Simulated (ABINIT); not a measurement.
# CeAs in ABINIT: convergence with cutoff

Input of the first run (cutoff 13 Ha); the others differ in this setting and in those tied to it:

run.abi

```
# Pseudopotentials
pp_dirpath "./"
pseudos "Ce_sc.hgh, As.hgh"

# Structure
acell 3*1.0
rprim
     0.0000000000     5.7258701576     5.7258701576
     5.7258701576     0.0000000000     5.7258701576
     5.7258701576     5.7258701576     0.0000000000
ntypat 2
znucl 58 33
natom 2
typat 1 2
xred
     0.0000000000     0.0000000000     0.0000000000
     0.5000000000     0.5000000000     0.5000000000

# Plane-wave basis
ecut 13.0

# k points
kptopt 1
ngkpt 5 5 5
nshiftk 1
shiftk 0.0 0.0 0.0

# Exchange and correlation
ixc 7

# Bands and occupations
nband 16
occopt 6
tsmear 0.00183747

# Spin
nsppol 2
spinat
     0.0000000000     0.0000000000     1.0000000000
     0.0000000000     0.0000000000     0.0000000000

# SCF cycle
nstep 100
tolvrs 1.0e-10

# Output
iomode 3
prtwf 0
prtden 0
prteig 0
prtebands 0
```

Potentials or basis: HGH LDA semicore.

Command:

```bash
$ abinit run.abi > log 2>&1
```

Hardware: 1 thread of Arm Neoverse V2 (shared host).

| cutoff | energy less the tightest run (meV/atom) | largest site moment (μB) | SCF cycles | CPU time (s) | peak memory (GiB) |
| --- | --- | --- | --- | --- | --- |
| 13 Ha | 2632.51 | 0.00 | 13 | 11 | 0.06 |
| 16 Ha | 1815.59 | 0.00 | 13 | 13 | 0.06 |
| 19 Ha | 1578.94 | 0.00 | 13 | 16 | 0.07 |
| 22.5 Ha | 1501.78 | 0.00 | 14 | 24 | 0.08 |
| 27 Ha | 1462.47 | 0.00 | 16 | 37 | 0.09 |
| 32 Ha | 1409.76 | 0.00 | 26 | 81 | 0.1 |
| 37 Ha | 1276.97 | 0.02 | 42 | 160 | 0.12 |
| 43 Ha | not converged | - | - | - | - |
| 51 Ha | 0.00 | 0.86 | 63 | 380 | 0.15 |

Not settled before the last step: the energy (to 1 meV/atom), the largest site moment (to 0.02 μB). The tightest run that finished is the yardstick and may itself not be fully converged.

Caveat, for the tightest run too: the magnetic or orbital state may not be the lowest; small starting moments can end in a higher magnetic state in this program; HGH potentials are hard and often keep d shells in the core, so these values are rough. The state reached can hang on the start; a lower one may exist.
